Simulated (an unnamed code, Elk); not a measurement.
**Bands of Sr**

```yaml
crystal:
  lattice:
    - [-2.40221, 2.40221, 2.40221]
    - [2.40221, -2.40221, 2.40221]
    - [2.40221, 2.40221, -2.40221]
  atoms:
    - { symbol: Sr, position: [0.00000, 0.00000, 0.00000] }
```

Structure from Materials Project entry mp-95 (possibly hypothetical), not relaxed further.

Level of theory: Elk 11.2.3 with local patches, DFT, PBE, all-electron APW+lo, Dirac cores, scalar-relativistic bands.

The runs use a Γ-centred 10×10×10 k mesh, Fermi–Dirac smearing of 0.0816 eV, R·Kmax = 8 on the mean sphere radius, lmax = 10, no spin polarisation; local orbitals for empty d or f shells were added to the species files; the unnamed code's LAPW agrees with Elk's plain run of this crystal in finding no gap (where the two part, Elk's levels and gaps are left out).

Points in fractions of the reciprocal vectors of this cell: Γ (0, 0, 0), H (0.5, -0.5, 0.5), N (0, 0, 0.5), P (0.25, 0.25, 0.25). The path joins them by straight lines in the order Γ–H–N–Γ–P–H–P–N; legs that retrace an earlier one aren't tabulated. Energies are in eV from the Fermi level.

Problem. Is there a gap?

Solution. None at this level of theory (metallic, semimetallic, or a small gap that the functional closes).

Problem. List the levels between -14 and 6 eV at the symmetry points.

Solution. 
Γ: -3.63, 2.37 (×3), 3.69 (×2)
H: -0.12 (×2), 3.56 (×3), 4.98 (×3)
N: -0.99, 0.21, 1.22, 3.50, 4.17, 5.38, 5.90
P: 0.34 (×3), 2.90, 4.25 (×2)

Wall times: unnamed code, 1.6 s on one thread (processor not recorded). Some hosts were shared with other jobs. The unnamed code was a development build.
